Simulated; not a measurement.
# Si3W5: further runs on the relaxed cell, part 3 of 3

This session takes Si3W5 and sets out to relax it again with other functionals.

DFT PBE, scalar-relativistic, plane waves, PAW. The steps go on from the part before. Steps at another level of theory say so in their titles or inputs.

**4. The cell under LDA**

input.yaml reads:

```yaml
crystal:
  lattice:
    - [-4.8351568701, 4.8351568701, 2.4883490993]
    - [4.8351568701, -4.8351568701, 2.4883490993]
    - [4.8351568701, 4.8351568701, -2.4883490993]
  atoms:
    - { symbol: Si, position: [0.25, 0.25, 0.0] }
    - { symbol: Si, position: [0.75, 0.75, 0.0] }
    - { symbol: Si, position: [0.6680418367, 0.8319581633, 0.5] }
    - { symbol: Si, position: [0.1680418367, 0.6680418367, 0.8360836734] }
    - { symbol: Si, position: [0.8319581633, 0.3319581633, 0.1639163266] }
    - { symbol: Si, position: [0.3319581633, 0.1680418367, 0.5] }
    - { symbol: W, position: [0.2760780119, 0.4247765634, 0.7008545753] }
    - { symbol: W, position: [0.7239219881, 0.5752234366, 0.2991454247] }
    - { symbol: W, position: [0.25, 0.75, 0.5] }
    - { symbol: W, position: [0.75, 0.25, 0.5] }
    - { symbol: W, position: [0.4247765634, 0.7239219881, 0.1486985514] }
    - { symbol: W, position: [0.5752234366, 0.2760780119, 0.8513014486] }
    - { symbol: W, position: [0.2239219881, 0.9247765634, 0.1486985514] }
    - { symbol: W, position: [0.0752234366, 0.2239219881, 0.2991454247] }
    - { symbol: W, position: [0.9247765634, 0.7760780119, 0.7008545753] }
    - { symbol: W, position: [0.7760780119, 0.0752234366, 0.8513014486] }
basis:
  ecutwfc: 420
kpoints:
  mp_grid: { grid: [8, 8, 8] }
hamiltonian:
  xc: lda
scf:
  occupations: { method: gaussian, width: 0.1 }
output:
  forces: true
  stress: true
  eigenvalues: true
relax:
  adjacent_minimum: "off"
  f_tol: 0.005
  max_steps: 50
  cell: { stress_tol: 0.05 }
```

Command:

```
dft run input.yaml --threads 4 --pin off --max-ram 10240MiB --backend cpu --events-out ev --progress --plain --runs-dir out
```

Output:

```text
Warning: RAYON_NUM_THREADS=4 ignored (pool sized by the plan → 4); use --threads N
Engine: dft, x86_64-unknown-linux-gnu
Pseudopotentials: kind: paw
Pseudopotential: Si, paw, valence charge 4, recommended cutoff 420 eV (normal), Si.paw
Pseudopotential: W, paw, valence charge 14, recommended cutoff 420 eV (normal), W.paw
Functional definition: SPW92
  exchange = slater_x
  correlation = pw_c
Crystal: 16 atoms, lattice volume = 232.698 Å³
Basis set: ecut = 420 eV, 4541 PW (Γ)
Bands: 99, of which v1, the nominal top of the filled ones, is band 82 counted from 1 (81 counted from 0)
Symmetry: 16 space group operations
Space group: I4/mcm (ITA 140), of the structure as read, at distance tolerance 6.2e-5 Å
k-points: 59 of 512
Non-local potential: Si, projectors of the file, l = 0: 2, l = 1: 2, l = 2: 2
Non-local potential: W, projectors of the file, l = 0: 3, l = 1: 2, l = 2: 2, l = 3: 1
PAW form: soft (Blöchl's): semilocal exchange-correlation on the pseudo side does not see the compensation charge
PAW frozen core: Si, regenerated for the run's functional, and the local potential with it (the file was generated under x = pbe(κ = 0.804, μ = 0.2195149727645171), c = pbe(β = 0.06672455060314922))
PAW frozen core: W, regenerated for the run's functional, and the local potential with it (the file was generated under x = pbe(κ = 0.804, μ = 0.2195149727645171), c = pbe(β = 0.06672455060314922))
PAW one-centre angular grid: Si, 110 points (default); XC on 64 Gauss nodes
PAW one-centre angular grid: W, 590 points (default); XC on 64 Gauss nodes
Initial density: superposition of atomic densities (neutral atoms: chi_scale 0, normalization atom), corrected by the library's trained network
Initial wavefunctions: pseudopotential atomic-orbital guess
Functional: x = slater, c = lda
SCF iter   1: F=—  HF=-104953.723251 eV  |F-HF|=—  |Δ(HF+E_count)|=         —  Δρ=8.19e-3  dr2=2.24e-1  ethr=1.77e-3  ⟨swp⟩=6.3  Hψ=23385  notcnv=0
preconditioner: auto → Kerker (q_TF=auto, 2.574 Å⁻¹)  [metal: Δε(μ)=0.009 eV  Ē_g=5.968 eV  σ=0.100 eV  W_gap=0.05  n_scr=54 (ndim 8)  ℏωp=22.3 eV  f_vac=0.000  D(μ)=7.52/eV (n_scr^D=52)]
SCF iter   2: F=—  HF=-104953.688101 eV  |F-HF|=—  |Δ(HF+E_count)|=   3.52e-2  Δρ=4.49e-3  dr2=6.57e-2  ethr=1.36e-4  ⟨swp⟩=1.2  Hψ=6747  notcnv=0  defer=2
SCF iter   3: F=—  HF=-104953.675162 eV  |F-HF|=—  |Δ(HF+E_count)|=   1.29e-2  Δρ=6.05e-4  dr2=8.53e-4  ethr=4.01e-5  ⟨swp⟩=2.0  Hψ=7265  notcnv=0  defer=2
SCF iter   4: F=—  HF=-104953.675010 eV  |F-HF|=—  |Δ(HF+E_count)|=   1.52e-4  Δρ=9.03e-5  dr2=2.82e-5  ethr=5.20e-7  ⟨swp⟩=2.0  Hψ=7815  notcnv=0  defer=2
SCF iter   5: F=—  HF=-104953.675213 eV  |F-HF|=—  |Δ(HF+E_count)|=   2.03e-4  Δρ=2.41e-5  dr2=2.12e-6  ethr=1.72e-8  ⟨swp⟩=2.0  Hψ=7875  notcnv=0  defer=2
SCF iter   6: F=-104953.675213 eV  HF=-104953.675213 eV  |F-HF|=7.86e-8  |Δ(HF+E_count)|=   4.86e-7  Δρ=3.44e-6  dr2=9.19e-8  ethr=6.10e-11  ⟨swp⟩=9.6  Hψ=28129  notcnv=0
SCF 1 converged in 6 iterations: F = -104953.675213 eV  dr2 = 9.19e-8
relax step   1: F+E_penalty+E_count = -104953.67521277 eV  Δ(F+E_penalty+E_count) = +0.000e0 eV  max|allowed force component| = 9.666e-2 eV/Å  Δτ_max = 0.0000 Å  P = -11.407 GPa  Ω = 232.698 Å³  (6 SCF iters, dr2 threshold 1.00e-7 eV, accepted)
[... 14 lines left out ...]
relax step   2: F+E_penalty+E_count = -104953.20575534 eV  Δ(F+E_penalty+E_count) = +4.695e-1 eV  max|allowed force component| = 8.470e-1 eV/Å  Δτ_max = 0.0386 Å  P = +19.768 GPa  Ω = 210.661 Å³  energy of the carried Pulay correction = +6.660e-3 eV  (6 SCF iters, dr2 threshold 1.60e-6 eV, rejected (line search))
[... 12 lines left out ...]
relax step   3: F+E_penalty+E_count = -104954.02898442 eV  Δ(F+E_penalty+E_count) = -3.538e-1 eV  max|allowed force component| = 3.843e-2 eV/Å  Δτ_max = 0.0049 Å  P = -1.402 GPa  Ω = 224.153 Å³  energy of the carried Pulay correction = +2.506e-3 eV  (7 SCF iters, accepted)
[... 13 lines left out ...]
relax step   4: F+E_penalty+E_count = -104954.03452336 eV  Δ(F+E_penalty+E_count) = -5.539e-3 eV  max|allowed force component| = 1.377e-2 eV/Å  Δτ_max = 0.0023 Å  P = -0.034 GPa  Ω = 223.088 Å³  energy of the carried Pulay correction = +2.825e-3 eV  (6 SCF iters, dr2 threshold 1.60e-6 eV, accepted)
[... 11 lines left out ...]
relax step   5: F+E_penalty+E_count = -104954.03457957 eV  Δ(F+E_penalty+E_count) = -5.621e-5 eV  max|allowed force component| = 2.090e-3 eV/Å  Δτ_max = 0.0008 Å  P = -0.011 GPa  Ω = 223.066 Å³  energy of the carried Pulay correction = +2.832e-3 eV  (6 SCF iters, dr2 threshold 1.18e-8 eV, accepted)
[... 15 lines left out ...]
relax step   6: F+E_penalty+E_count = -104954.03200527 eV  Δ(F+E_penalty+E_count) = +2.574e-3 eV  max|allowed force component| = 2.106e-3 eV/Å  Δτ_max = 0.0000 Å  P = -0.020 GPa  Ω = 223.066 Å³  stress off target by 2.42e-2 GPa  SCF on the basis re-selected at this cell (its energy is not comparable with the rows above)  (8 SCF iters)
basis re-selected at this cell: Δ(F+E_penalty+E_count) = +2.574e-3 eV, ΔP = -0.009 GPa vs the last step (what re-selecting the basis moved, of the pressure what is left beyond the Pulay correction that the steps carried, after the strain that the cell walked since its last selection, with what the two solves' SCF thresholds leave and, on support functions, any second-order correction that the steps lacked; it is no measure of the basis error at this ecutwfc). The dense FFT grid was sized anew with the basis: this SCF ran on 48×48×48 points, the steps before it on 50×50×50, so part of this shift can come from that change (see relax.cell in the input reference). This SCF's stress stands 2.42e-2 GPa from its target on what of the cell is left free (relax.cell.stress_tol is 5.00e-2 GPa) and its largest allowed force component is 2.11e-3 eV/Å (relax.f_tol is 5.00e-3 eV/Å): within both
SCF converged after 8 iterations
Free energy (F): -104954.032005 eV
Harris-Foulkes:  -104954.032005 eV  (|F-HF|=2.91e-11)
Internal energy: -104953.996124 eV  (E = F + TS)
E sigma→0 (E₀):  -104954.014064 eV
Entropy (-TS):   -0.035882 eV (-2.243 meV/atom)
Fermi energy:    20.283536 eV
--- Per-component energies (eV) ---
  E_band       = -843.334454
  E_kinetic    = 4812.843530
  E_local      = -7562.494488  (includes V_loc(G=0)·N_el)
  E_nonlocal   = 225.914815
  E_hartree    = 2855.742670
  E_xc         = -3004.160247
  E_vxc        = -2704.534069  (∫ρ·V_xc dr)
  E_paw        = -86018.719361  (= ΣΔE_a)
  E_vpaw       = -1326.548952  (= ΣTr[D̂ρ^β])
  E_aug_tail   = -0.000631  (compensation charges beyond the density's cutoff)
  E_ewald      = -16266.459926
  E_core_change = 3.337514  (= ΣΔE_core)
  E_smearing   = -0.035882  (= −TS)
  E_closure    = 0.000000  (closes the sum)
  Σ components = -104954.032005   (vs F -104954.032005, Δ=0.00e0)
--- Forces (eV/Å), atoms counted from 1 ---
  atom   1  Si    -0.00000000     0.00000000     0.00000000
  atom   2  Si     0.00000000     0.00000000    -0.00000000
  atom   3  Si    -0.00036334     0.00036334    -0.00000000
  atom   4  Si     0.00036334     0.00036334     0.00000000
  atom   5  Si    -0.00036334    -0.00036334     0.00000000
  atom   6  Si     0.00036334    -0.00036334     0.00000000
  atom   7  W      0.00210586     0.00096533     0.00000000
  atom   8  W     -0.00210586    -0.00096533    -0.00000000
  atom   9  W      0.00000000     0.00000000     0.00000000
  atom  10  W     -0.00000000    -0.00000000    -0.00000000
  atom  11  W     -0.00096533     0.00210586    -0.00000000
  atom  12  W      0.00096533    -0.00210586     0.00000000
  atom  13  W      0.00210586    -0.00096533     0.00000000
  atom  14  W     -0.00096533    -0.00210586     0.00000000
  atom  15  W      0.00096533     0.00210586    -0.00000000
  atom  16  W     -0.00210586     0.00096533    -0.00000000
  max |Σ_I F_I| component: 7.81e-18 eV/Å
--- Stress (GPa, compression-positive) ---
       -0.024162      -0.000000      -0.000000
       -0.000000      -0.024162       0.000000
       -0.000000       0.000000      -0.012405
  P = ⅓ Tr σ = -0.0202 GPa (-0.202 kbar)
--- Band table (eV; the first three rows and the last of 59) ---
  k-point 0: bands = ["-53.8568", "-53.8206", "-53.8206", "-53.8153", "-53.7955", "-53.7912", "-53.7741", "-53.7741", "-53.7604", "-53.6024", "-19.3526", "-18.4443", "-18.4443", "-18.4345", "-18.4197", "-18.4174", "-18.4174", "-18.3267", "-18.2728", "-18.2498", "-18.2498", "-18.1830", "-18.1337", "-18.1301", "-18.0703", "-18.0703", "-17.9788", "-17.9614", "-17.9614", "-17.9275", "-17.8885", "-17.8885", "-17.8767", "-17.8439", "-17.8439", "-17.8178", "-17.8073", "-17.8073", "-17.7848", "-17.0112", "7.3148", "9.5877", "10.6678", "10.8890", "10.8890", "12.7892", "12.8517", "12.8517", "13.0386", "13.2973", "14.6194", "14.7107", "14.9094", "14.9094", "15.0991", "15.1445", "15.1456", "15.1456", "15.8727", "15.8727", "15.9286", "15.9286", "16.0490", "16.2251", "16.3138", "16.5643", "16.7736", "16.7736", "17.2647", "17.3386", "17.7418", "17.7418", "17.8496", "18.0003", "18.1162", "18.7956", "18.7956", "19.5122", "19.8863", "19.8863", "20.6243", "20.6567", "20.6567", "20.8660", "21.2814", "21.4683", "21.4683", "21.5779", "21.6277", "22.1511", "22.4934", "22.8035", "22.8378", "22.8378", "22.8929", "23.0210", "23.0210", "23.4324", "23.4324"]
[... 3 lines left out ...]
--- Relaxed structure (5 steps of the walk, 4 accepted, 1 SCFs on fresh bases) ---
  F+E_penalty+E_count = -104954.03200527 eV   max|allowed force component| = 2.106e-3 eV/Å   (the final SCF, on the basis selected at the relaxed cell)
  cell:  # Å, volume = 223.0660 Å³
    - [-4.772457452472857, 4.772457452472857, 2.448438626284995]
    - [4.772457452472857, -4.772457452472857, 2.448438626284995]
    - [4.772457452472857, 4.772457452472857, -2.448438626284995]
  atoms:
    - { symbol: Si, position: [0.25, 0.25, -9.810197749646073e-21] }
    - { symbol: Si, position: [0.7499999999999999, 0.7499999999999999, -9.810197749646117e-21] }
    - { symbol: Si, position: [0.6681769400663896, 0.83182305993361, 0.4999999999999999] }
    - { symbol: Si, position: [0.16817694006638984, 0.6681769400663897, 0.8363538801327796] }
    - { symbol: Si, position: [0.83182305993361, 0.3318230599336101, 0.16364611986722022] }
    - { symbol: Si, position: [0.33182305993361005, 0.16817694006638984, 0.4999999999999999] }
    - { symbol: W, position: [0.27587998218849824, 0.4247631439817724, 0.7006431261702706] }
    - { symbol: W, position: [0.7241200178115017, 0.5752368560182275, 0.2993568738297292] }
    - { symbol: W, position: [0.25000000000000006, 0.7499999999999999, 0.49999999999999994] }
    - { symbol: W, position: [0.7499999999999999, 0.25000000000000006, 0.49999999999999994] }
    - { symbol: W, position: [0.4247631439817725, 0.7241200178115017, 0.14888316179327415] }
    - { symbol: W, position: [0.5752368560182274, 0.2758799821884982, 0.8511168382067256] }
    - { symbol: W, position: [0.22412001781150181, 0.9247631439817725, 0.14888316179327427] }
    - { symbol: W, position: [0.07523685601822754, 0.22412001781150173, 0.29935687382972925] }
    - { symbol: W, position: [0.9247631439817723, 0.7758799821884981, 0.7006431261702706] }
    - { symbol: W, position: [0.7758799821884981, 0.07523685601822748, 0.8511168382067256] }
```

Wall time 6 min (4 threads of Intel Xeon at 2.50GHz (Skylake/Cascade Lake), shared host); peak memory 1.5 GiB.

The steps of the relaxation:

| step | E - E(step 1) (eV/cell) | largest force component (eV/Å) | pressure (GPa) | volume (Å³) |
| --- | --- | --- | --- | --- |
| 1 | 0.0000 | 0.0967 | -11.41 | 232.70 |
| 2 | 0.4695 | 0.8470 | 19.77 | 210.66 |
| 3 | -0.3538 | 0.0384 | -1.40 | 224.15 |
| 4 | -0.3593 | 0.0138 | -0.03 | 223.09 |
| 5 | -0.3594 | 0.0021 | -0.01 | 223.07 |
| 6 | -0.3568 | 0.0021 | -0.02 | 223.07 |

Step 1 is the start. Step 6 repeats the geometry before it on a plane-wave basis chosen anew for that cell, so its energy need not be comparable with the rows above. Step 2 was tried and not accepted.

Lengths and angles in the start's conventional setting:

|  | before | after | change |
| --- | --- | --- | --- |
| a (Å) | 9.670 | 9.545 | -1.3 % |
| b (Å) | 9.670 | 9.545 | -1.3 % |
| c (Å) | 4.977 | 4.897 | -1.6 % |
| volume (Å³/atom) | 14.54 | 13.94 | -4.1 % |
| shortest distance (Å) | 2.488 | 2.448 | -1.6 % |
| space group (0.01 Å) | I4/mcm | I4/mcm | same |

Forces and stress were held to the start's 16 operations: a distortion of lower symmetry was not tested.

**5. Relaxed cells side by side**

Lengths are those of the vectors of the cell that was run.

```tsv
functional	a (Å)	b (Å)	c (Å)	volume (Å³/atom)	against the listed cell	gap on the mesh (eV)
PBE	7.277	7.277	7.277	14.54	+1.6 %	0.00
PBEsol	7.220	7.220	7.220	14.18	-1.0 %	0.00
PBE+D3(BJ)	7.216	7.216	7.216	14.16	-1.1 %	0.00
LDA	7.180	7.180	7.180	13.94	-2.7 %	0.00
```

**6. Conclusions**

What follows sums up all 3 parts.

The volumes rise in the order LDA, PBE+D3(BJ), PBEsol, PBE, over 4.3 %. The runs treat W without spin-orbit coupling.
